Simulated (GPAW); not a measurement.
Crystal: Te2Mo.

```
Te Mo
1.0
     3.51820    0.00000    0.00000
    -1.75910    3.04685    0.00000
     0.00000    0.00000   13.97360
Te Mo
4 2
Direct
  0.66667 0.33333 0.37900
  0.33333 0.66667 0.87900
  0.66667 0.33333 0.12100
  0.33333 0.66667 0.62100
  0.66667 0.33333 0.75000
  0.33333 0.66667 0.25000
```

```yaml
Program: GPAW 26.7.0
Task: relaxation of cell and atoms
Functional: RPBE
Dispersion: D4
Potentials_or_basis: the program's PAW data sets (release 1.2.1) made for this functional
Cutoff: 600 eV
Basis: pw
k_mesh: 5 × 5 × 2
Occupations: fermi-dirac, width 0.05 eV
Spin: no spin polarisation
```

At the start: pressure -2.1 GPa; volume 24.96 Å³/atom.

Q: Where does the relaxation end?

A: Over 10 steps the energy falls by 17.7 meV/atom and the volume is 23.28 Å³/atom (-6.7 %); space group P6_3/mmc (No. 194, to 0.05 Å).

Step by step:
```
step  energy change (eV)  largest force (eV/Å)  pressure (GPa)  volume (Å³)
   1              0.0000                0.1751           -2.09       149.79
   2             -0.0062                0.1695           -2.02       149.44
   3             -0.0799                0.0238            0.23       140.75
   4             -0.0818                0.0345            0.03       141.33
   5             -0.0853                0.0446           -0.17       141.82
   6             -0.0937                0.0566           -0.46       142.17
   7             -0.1021                0.0451           -0.50       141.51
   8             -0.1054                0.0145           -0.23       140.27
   9             -0.1059                0.0037           -0.05       139.77
  10             -0.1059                0.0017            0.00       139.69
```

Final structure:
```cif
data_structure
_symmetry_space_group_name_H-M 'P 1'
_symmetry_Int_Tables_number 1
_cell_length_a 3.4692
_cell_length_b 3.4692
_cell_length_c 13.4025
_cell_angle_alpha 90.000
_cell_angle_beta 90.000
_cell_angle_gamma 120.000
_cell_volume 139.69
loop_
_atom_site_label
_atom_site_type_symbol
_atom_site_fract_x
_atom_site_fract_y
_atom_site_fract_z
_atom_site_occupancy
Te1 Te 0.66667 0.33333 0.38581 1
Te2 Te 0.33333 0.66667 0.88581 1
Te3 Te 0.66667 0.33333 0.11419 1
Te4 Te 0.33333 0.66667 0.61419 1
Mo1 Mo 0.66667 0.33333 0.75000 1
Mo2 Mo 0.33333 0.66667 0.25000 1
```

Caveat: the k mesh is coarse; the real-space grid changes only in steps as the cell moves.

The RPBE+D4 cell relaxation behind this (6 atoms in its input) took 11 min (wall time) on one thread of Arm Neoverse V1. The host was shared with other jobs, which can slow a run.
